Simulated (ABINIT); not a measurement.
Runs of ABINIT 10.8.3 (patched build) on SiC (Moissanite 3C). The structure is cubic, space group F-43m (No. 216). The conventional cell has a = 4.358 Å, b = 4.358 Å, c = 4.358 Å, α = 90.00°, β = 90.00°, γ = 90.00°. Around Si (site symmetry -43m) lie 4 C at 1.89 Å. Around C (site symmetry -43m) lie 4 Si at 1.89 Å. 

```csv
task,level,potentials or basis,k mesh,cutoff (eV),fine-grid cutoff,mesh quality,gap on the mesh (eV),pressure (GPa)
band structure,WC,PseudoDojo NC SR PBEsol v0.4.1 standard,10 × 10 × 10,1116,-,not flagged,1.28,0.3
band structure,r2SCAN,unnamed-code NC PBE,10 × 10 × 10,1333,-,not flagged,(b),3.8
band structure,PBE,PseudoDojo NC SR PBE v0.5 stringent,10 × 10 × 10,1116,-,not flagged,1.36,3.2
band structure,PBE,PseudoDojo NC SR PBE v0.4 stringent,10 × 10 × 10,1116,-,not flagged,1.36,3.2
single point,PBE,JTH PAW PBE v2.0,4 × 4 × 4,544,1088.46 eV,coarse,1.31,3.2
single point,r2SCAN,JTH PAW PBE v2.0,4 × 4 × 4,653,1251.72 eV,coarse,1.65,(a)
band structure,rPW86PBE,PseudoDojo NC SR PBE v0.4.1 standard,10 × 10 × 10,1116,-,not flagged,1.65,8.8
```

Alike in all rows: no spin polarisation; cell as given; smearing fermi-dirac 0.05 eV.

**Question.** Fill in the values left out.

**Answer.** (a) 1.8; (b) 1.59.

Caveats: some runs use coarse meshes; the potentials were made for another functional, which shifts forces and pressure (some runs); a meta-GGA on potentials with a model core is unreliable (some runs); the PAW data sets were made with another functional, which shifts forces and pressure a little (some runs).

A k mesh can miss the band edges.

Wall time of the runs with 2 atoms in the input: PBE single point, 3.5 s; r2SCAN single point, 14 s; WC band structure, 55 s; PBE band structure (2 runs), 55 s each; rPW86PBE band structure, 69 s; r2SCAN band structure, 12 min. They ran on one thread of Arm Neoverse V1. Launch command: `abinit run.abi > log 2>&1`. Each time covers all that its run computed. The hosts were shared with other jobs, which can slow a run.
